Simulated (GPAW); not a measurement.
# Na (Im-3m) in GPAW: further runs

The runs below take Na through relaxation of cell and atoms, with LDA.

All numbers are computed with GPAW 26.7.0; they aren't measurements. Logs are shortened: lines on timing, memory, paths and dates and some standing lists are left out, and cuts for length are marked. The log counts tension as positive stress, the text compression.

### Step 1. Starting point

The structure is cubic, space group Im-3m (No. 229). The conventional cell has a = 4.282 Å, b = 4.282 Å, c = 4.282 Å, α = 90.00°, β = 90.00°, γ = 90.00°. Around Na (site symmetry m-3m) lie 8 Na at 3.71 Å.

### Step 2. Relaxation of cell and atoms, LDA, target pressure 10 GPa, at which the enthalpy is minimised

run.py

```python
from ase import Atoms
from ase.filters import FrechetCellFilter
from ase.io import write
from ase.optimize import BFGS
from ase.units import GPa
from gpaw import GPAW, PW

atoms = Atoms(['Na'],
              cell=[[-2.141, 2.141, 2.141],
                    [2.141, -2.141, 2.141],
                    [2.141, 2.141, -2.141]],
              scaled_positions=[[0.0, 0.0, 0.0]],
              pbc=True)

calc = GPAW(mode=PW(800),
            xc='LDA',
            kpts={'size': (9, 9, 9), 'gamma': True},
            occupations={'name': 'fermi-dirac', 'width': 0.05},
            nbands=10,
            convergence={'density': 1e-05, 'forces': 0.0001},
            maxiter=150,
            txt='gpaw.txt')
atoms.calc = calc
opt = BFGS(FrechetCellFilter(atoms, scalar_pressure=10 * GPa), trajectory='relax.traj', logfile='-')
done = opt.run(fmax=0.02, steps=60)
calc.write('gs.gpw')
write('result.traj', atoms)
print('Converged:', done)
print('Cell:', atoms.cell.cellpar().round(4))
print('Volume:', round(atoms.get_volume(), 4))
print(atoms.get_scaled_positions().round(5))
```

Potentials or basis: the program's PAW data sets (release 1.2.1) made for this functional, pw.

Run with:

```bash
OMP_NUM_THREADS=1 python run.py
```

gpaw.txt:

```text
__  _  _
 | _ |_)|_||  |
 |__||  | ||/\| - 26.7.0

Input parameters:
  mode=PW(ecut=800.0),
  convergence={'density': 1e-05, 'forces': 0.0001},
  kpts=MonkhorstPack(size=(9, 9, 9), gamma=True),
  maxiter=150,
  nbands=10,
  occupations=Occupations(name='fermi-dirac', width=0.05),
  xc=XC(name='LDA')

Diagonalizing LCAO Hamiltonian
Converting LCAO to pw mode

       Na

Atoms  # Å, Bohr magnetons
|   | symbol |        x |        y |        z |    initial magnetic moments |
|---|--------|----------|----------|----------|-----------------------------|
| 0 |     Na | 0.000000 | 0.000000 | 0.000000 | ( 0.0000,  0.0000,  0.0000) |

Unit cell  # Å
| periodic |         x |         y |         z |  lengths |     angles |
|----------|-----------|-----------|-----------|----------|------------|
|      yes | -2.141000 |  2.141000 |  2.141000 | 3.708321 | 109.471221 |
|      yes |  2.141000 | -2.141000 |  2.141000 | 3.708321 | 109.471221 |
|      yes |  2.141000 |  2.141000 | -2.141000 | 3.708321 | 109.471221 |
[... 162 lines left out ...]
SCF iterations
|iter     | |      energy | eigst |  dens |force |
|---------|-|-------------|-------|-------|------|
|iter:   1| |   -1.461998 | -0.64 |       |      |
|iter:   2| |   -1.461220 | -3.37 | -1.69 |      |
|iter:   3| |   -1.455497 | -3.90 | -1.71 |      |
|iter:   4| |   -1.455245 | -4.55 | -2.20 |      |
|iter:   5| |   -1.455240c| -6.11 | -3.14 |      |
|iter:   6| |   -1.455240c| -7.93c| -4.00 |      |
|iter:   7| |   -1.455240c| -7.77c| -4.39 |      |
|iter:   8| |   -1.455240c| -8.96c| -6.17c|      |
|iter:   9| |   -1.455240c| -9.74c| -6.48c|-23.42c|

Converged in 9 steps
Energy contributions relative to reference atoms: (reference = -4398.708544)

Energy contributions:
  Kinetic:           0.627811
  Coulomb:          -0.618325
  Zero:             -0.040528
  External:          0.000000
  Xc:               -1.422568
  Entropy:          -0.003259
  Spinorbit:         0.000000
  ----------------------------
  Free energy:      -1.456870
  Extrapolated:     -1.455240
[... 5 lines left out ...]
| band index |      eig [eV] | occ [0-2] |
|------------|---------------|-----------|
|          0 |       -25.083 |     2.000 |
|          1 |       -25.083 |     2.000 |
|          2 |       -25.083 |     2.000 |
|          3 |        -3.214 |     2.000 |
|          4 |        11.237 |     0.000 |
|          5 |        11.237 |     0.000 |
|          6 |        11.239 |     0.000 |
|          7 |        12.299 |     0.000 |
|          8 |        12.874 |     0.000 |
|          9 |        12.875 |     0.000 |

No gap
No difference between direct/indirect transitions

Stress tensor  # eV/Ang^3
|         x |         y |        z |
|-----------|-----------|----------|
|  0.006957 | -0.000000 | 0.000000 |
| -0.000000 |  0.006957 | 0.000000 |
|  0.000000 |  0.000000 | 0.006957 |

Forces  # eV/Ang
|       x |       y |       z |
|---------|---------|---------|
| 0.00000 | 0.00000 | 0.00000 |  # Na   0

Interpolating wave functions to new cell

       Na

Atoms  # Å, Bohr magnetons
|   | symbol |        x |        y |        z |    initial magnetic moments |
|---|--------|----------|----------|----------|-----------------------------|
| 0 |     Na | 0.000000 | 0.000000 | 0.000000 | ( 0.0000,  0.0000,  0.0000) |
[... 217 lines left out ...]
Stress tensor  # eV/Ang^3
|         x |         y |         z |
|-----------|-----------|-----------|
|  0.002540 | -0.000000 |  0.000000 |
| -0.000000 |  0.002540 | -0.000000 |
|  0.000000 | -0.000000 |  0.002540 |

Forces  # eV/Ang
|        x |        y |        z |
|----------|----------|----------|
| -0.00000 | -0.00000 | -0.00000 |  # Na   0

Interpolating wave functions to new cell

       Na

Atoms  # Å, Bohr magnetons
|   | symbol |        x |        y |        z |    initial magnetic moments |
|---|--------|----------|----------|----------|-----------------------------|
| 0 |     Na | 0.000000 | 0.000000 | 0.000000 | ( 0.0000,  0.0000,  0.0000) |
[... 217 lines left out ...]
Stress tensor  # eV/Ang^3
|         x |         y |         z |
|-----------|-----------|-----------|
| -0.084113 | -0.000000 | -0.000000 |
| -0.000000 | -0.084113 |  0.000000 |
| -0.000000 |  0.000000 | -0.084113 |

Forces  # eV/Ang
|       x |        y |       z |
|---------|----------|---------|
| 0.00000 | -0.00000 | 0.00000 |  # Na   0

Interpolating wave functions to new cell

       Na

Atoms  # Å, Bohr magnetons
|   | symbol |        x |        y |        z |    initial magnetic moments |
|---|--------|----------|----------|----------|-----------------------------|
| 0 |     Na | 0.000000 | 0.000000 | 0.000000 | ( 0.0000,  0.0000,  0.0000) |
[... 169 lines left out ...]
SCF iterations
|iter     | |      energy | eigst |  dens |force |
|---------|-|-------------|-------|-------|------|
|iter:   1| |   -1.238787 | -1.45 |       |      |
|iter:   2| |   -1.238347 | -4.44 | -1.92 |      |
|iter:   3| |   -1.235903c| -4.17 | -1.95 |      |
|iter:   4| |   -1.235962c| -5.07 | -2.55 |      |
|iter:   5| |   -1.235968c| -5.86 | -3.28 |      |
|iter:   6| |   -1.235968c| -7.72c| -4.91 |      |
|iter:   7| |   -1.235968c| -8.37c| -5.32c|      |
|iter:   8| |   -1.235968c| -9.88c| -6.81c|-25.30c|

Converged in 8 steps
Energy contributions relative to reference atoms: (reference = -4398.708544)

Energy contributions:
  Kinetic:           5.729200
  Coulomb:          -4.051600
  Zero:             -0.041659
  External:          0.000000
  Xc:               -2.870685
  Entropy:          -0.002447
  Spinorbit:         0.000000
  ----------------------------
  Free energy:      -1.237191
  Extrapolated:     -1.235968
[... 21 lines left out ...]
Stress tensor  # eV/Ang^3
|         x |         y |         z |
|-----------|-----------|-----------|
| -0.058469 |  0.000000 |  0.000000 |
|  0.000000 | -0.058469 |  0.000000 |
|  0.000000 |  0.000000 | -0.058469 |

Forces  # eV/Ang
|       x |       y |        z |
|---------|---------|----------|
| 0.00000 | 0.00000 | -0.00000 |  # Na   0

Interpolating wave functions to new cell

       Na

Atoms  # Å, Bohr magnetons
|   | symbol |        x |        y |        z |    initial magnetic moments |
|---|--------|----------|----------|----------|-----------------------------|
| 0 |     Na | 0.000000 | 0.000000 | 0.000000 | ( 0.0000,  0.0000,  0.0000) |
[... 215 lines left out ...]
Stress tensor  # eV/Ang^3
|         x |         y |         z |
|-----------|-----------|-----------|
| -0.062266 | -0.000000 | -0.000000 |
| -0.000000 | -0.062266 |  0.000000 |
| -0.000000 |  0.000000 | -0.062266 |

Forces  # eV/Ang
|       x |       y |        z |
|---------|---------|----------|
| 0.00000 | 0.00000 | -0.00000 |  # Na   0

# Writing to gs.gpw (mode='')
```

Run time: 17 s. Hardware: 1 thread of Intel Xeon 6975P-C (Granite Rapids), shared host; peak memory 0.17 GiB.

Results:

| Item | Value |
| --- | --- |
| Free energy | -1.2177 eV |
| Relaxed volume | 21.05 Å³/atom |
| Relaxed cell | a = 3.013 Å, b = 3.013 Å, c = 3.013 Å, α = 109.47°, β = 109.47°, γ = 109.47° |
| Space group after relaxing (to 0.05 Å) | Im-3m (No. 229) |
| Energy change on relaxing (the enthalpy is what falls) | +238.8 meV/atom |
| Ionic steps | 5 |
| Pressure after relaxing | 10.0 GPa |
| Band gap on the k mesh | none (metal or under the smearing width) |

Step by step:
| step | energy change (eV) | largest force (eV/Å) | pressure (GPa) | volume (Å³) |
| --- | --- | --- | --- | --- |
| 1 | 0.0000 | 0.0000 | -1.11 | 39.26 |
| 2 | -0.0216 | 0.0000 | -0.41 | 34.93 |
| 3 | 0.3512 | 0.0000 | 13.48 | 19.50 |
| 4 | 0.2193 | 0.0000 | 9.37 | 21.37 |
| 5 | 0.2388 | 0.0000 | 9.98 | 21.05 |

Final structure:
```yaml
crystal:
  lattice:
    - [-1.73937, 1.73937, 1.73937]
    - [1.73937, -1.73937, 1.73937]
    - [1.73937, 1.73937, -1.73937]
  atoms:
    - { symbol: Na, position: [0.00000, 0.00000, 0.00000] }
```

Caveat: the real-space grid changes only in steps as the cell moves; the volume moved by over 15 % at a fixed basis, so the end points are rough. Zero-point motion and thermal expansion aren't in these numbers.

### Step 3. Relaxation of cell and atoms, LDA, target pressure 20 GPa, at which the enthalpy is minimised

run.py, as its differences from that of step 2:

```diff
@@ -23,3 +23,3 @@
 atoms.calc = calc
-opt = BFGS(FrechetCellFilter(atoms, scalar_pressure=10 * GPa), trajectory='relax.traj', logfile='-')
+opt = BFGS(FrechetCellFilter(atoms, scalar_pressure=20 * GPa), trajectory='relax.traj', logfile='-')
 done = opt.run(fmax=0.02, steps=60)
```

Potentials or basis: the program's PAW data sets (release 1.2.1) made for this functional, pw.

Run with:

```bash
OMP_NUM_THREADS=1 python run.py
```

Wall time 15 s (1 thread of Intel Xeon 6975P-C (Granite Rapids), shared host); peak memory 0.17 GiB.

The run converged. Its results:

```
Free energy                                            : -0.9035 eV
Relaxed volume                                         : 17.53 Å³/atom
Relaxed cell                                           : a = 2.835 Å, b = 2.835 Å, c = 2.835 Å, α = 109.47°, β = 109.47°, γ = 109.47°
Space group after relaxing (to 0.05 Å)                 : Im-3m (No. 229)
Energy change on relaxing (the enthalpy is what falls) : +552.9 meV/atom
Ionic steps                                            : 4
Pressure after relaxing                                : 19.8 GPa
Band gap on the k mesh                                 : none (metal or under the smearing width)
```

Step by step:
```csv
step,energy change (eV),largest force (eV/Å),pressure (GPa),volume (Å³)
1,0.0000,0.0000,-1.11,39.26
2,-0.0207,0.0000,0.58,31.45
3,0.5878,0.0000,20.96,17.26
4,0.5529,0.0000,19.84,17.53
```

Final structure:
```
Na
1.0
    -1.63660    1.63660    1.63660
     1.63660   -1.63660    1.63660
     1.63660    1.63660   -1.63660
Na
1
Cartesian
  0.0000 0.0000 0.0000
```

Levels at points of the mesh, in eV from the Fermi level:
```
           k point  band 1  band 2  band 3  band 4  band 5  band 6
(0.00, 0.00, 0.00)  -24.88  -24.88  -24.88   -5.23   17.22   17.22
```

Caveat: the real-space grid changes only in steps as the cell moves; the volume moved by over 15 % at a fixed basis, so the end points are rough. LDA usually gives volumes a few per cent too small.

### Step 4. Relaxation of cell and atoms, LDA, target pressure 30 GPa, at which the enthalpy is minimised

run.py, as its differences from that of step 3:

```diff
@@ -23,3 +23,3 @@
 atoms.calc = calc
-opt = BFGS(FrechetCellFilter(atoms, scalar_pressure=20 * GPa), trajectory='relax.traj', logfile='-')
+opt = BFGS(FrechetCellFilter(atoms, scalar_pressure=30 * GPa), trajectory='relax.traj', logfile='-')
 done = opt.run(fmax=0.02, steps=60)
```

Run with:

```bash
OMP_NUM_THREADS=1 python run.py
```

Wall time 13 s (1 thread of Intel Xeon 6975P-C (Granite Rapids), shared host); peak memory 0.16 GiB.

The run converged. Its results:

| Property | Result |
| --- | --- |
| Free energy | -0.5991 eV |
| Relaxed volume | 15.54 Å³/atom |
| Relaxed cell | a = 2.723 Å, b = 2.723 Å, c = 2.723 Å, α = 109.47°, β = 109.47°, γ = 109.47° |
| Space group after relaxing (to 0.05 Å) | Im-3m (No. 229) |
| Energy change on relaxing (the enthalpy is what falls) | +857.3 meV/atom |
| Ionic steps | 3 |
| Pressure after relaxing | 29.8 GPa |
| Band gap on the k mesh | none (metal or under the smearing width) |

Step by step:
```
step  energy change (eV)  largest force (eV/Å)  pressure (GPa)  volume (Å³)
   1              0.0000                0.0000           -1.11        39.26
   2              0.0034                0.0000            2.00        28.31
   3              0.8573                0.0000           29.82        15.54
```

Final structure:
```
Na
1.0
    -1.57202    1.57202    1.57202
     1.57202   -1.57202    1.57202
     1.57202    1.57202   -1.57202
Na
1
Direct
  0.00000 0.00000 0.00000
```

Levels at points of the mesh, in eV from the Fermi level:
| k point | band 1 | band 2 | band 3 | band 4 | band 5 | band 6 |
| --- | --- | --- | --- | --- | --- | --- |
| (0.00, 0.00, 0.00) | -25.03 | -25.03 | -25.03 | -5.63 | 18.24 | 18.24 |

Caveat: the real-space grid changes only in steps as the cell moves; the volume moved by over 15 % at a fixed basis, so the end points are rough.

### Step 5. Overview

| cell | target pressure | gap on the mesh (eV) | pressure (GPa) |
| --- | --- | --- | --- |
| relaxed to 10 GPa | 10 GPa | none | 10.0 |
| relaxed to 20 GPa | 20 GPa | none | 19.8 |
| relaxed to 30 GPa | 30 GPa | none | 29.8 |

Alike in all rows: task relaxation of cell and atoms; level LDA; potentials or basis the program's PAW data sets (release 1.2.1) made for this functional, pw; no spin polarisation; k mesh 9 × 9 × 9; cutoff (eV) 800; smearing fermi-dirac 0.05 eV.

Caveats: the real-space grid changes only in steps as the cell moves; the volume moved by over 15 % at a fixed basis, so the end points are rough.

Total energies depend on the potentials used, so only differences within one code and one set of settings carry meaning.
